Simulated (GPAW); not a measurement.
Lu:

```xyz
2
Lattice="3.5031 0.0000 0.0000 -1.7515 3.0338 0.0000 0.0000 0.0000 5.5509" Properties=species:S:1:pos:R:3 pbc="T T T"
Lu    1.7516    1.0113    4.1632
Lu    0.0000    2.0225    1.3877
```

```yaml
Program: GPAW 26.7.0
Task: relaxation of cell and atoms
Functional: rSCAN
Dispersion: D3(BJ)
Potentials_or_basis: GPAW PAW data sets (gpaw-data 1.2.1)
Cutoff: 800 eV
Basis: pw
k_mesh: 5 × 5 × 3
Occupations: fermi-dirac, width 0.05 eV
Spin: no spin polarisation
```

At the start: pressure -1.3 GPa; volume 29.50 Å³/atom.

Task: Where does the relaxation end?

Result: Over 13 steps the energy falls by 9.2 meV/atom and the volume is 28.34 Å³/atom (-3.9 %); space group P6_3/mmc (No. 194, to 0.05 Å).

Step by step:
| step | energy change (eV) | largest force (eV/Å) | pressure (GPa) | volume (Å³) |
| --- | --- | --- | --- | --- |
| 1 | 0.0000 | 0.0019 | -1.32 | 58.99 |
| 2 | -0.0021 | 0.0003 | -1.11 | 58.69 |
| 3 | -0.0072 | 0.0001 | 0.08 | 57.06 |
| 4 | -0.0079 | 0.0000 | 0.14 | 56.92 |
| 5 | 0.1333 | 0.0023 | 5.72 | 51.40 |
| 6 | -0.0115 | 0.0002 | 0.32 | 56.52 |
| 7 | -0.0141 | 0.0002 | 0.51 | 56.21 |
| 8 | -0.0156 | 0.0002 | 0.86 | 55.75 |
| 9 | -0.0161 | 0.0001 | 0.66 | 55.99 |
| 10 | -0.0166 | 0.0000 | 0.47 | 56.18 |
| 11 | -0.0179 | 0.0005 | 0.07 | 56.60 |
| 12 | -0.0184 | 0.0002 | -0.03 | 56.70 |
| 13 | -0.0185 | 0.0002 | -0.02 | 56.68 |

Final structure:
```yaml
crystal:
  lattice:
    - [3.49860, 0.00000, 0.00000]
    - [-1.74930, 3.02988, 0.00000]
    - [0.00000, 0.00000, 5.34684]
  atoms:
    - { symbol: Lu, position: [0.66667, 0.33333, 0.75000] }
    - { symbol: Lu, position: [0.33333, 0.66667, 0.25000] }
```

Caveat: the k mesh is coarse (spacing up to 0.41 Å⁻¹), so the values aren't converged; one-centre terms of the f shell are cut off; the real-space grid changes only in steps as the cell moves; the PAW data sets were made with another functional, which shifts forces and pressure a little; pairwise dispersion overbinds metals, which lowers pressure and volume.

Run time: the rSCAN+D3(BJ) cell relaxation behind this (2 atoms in its input) needed 23 min of wall time on one thread of Arm Neoverse V2. The host was shared with other jobs, which can slow a run.
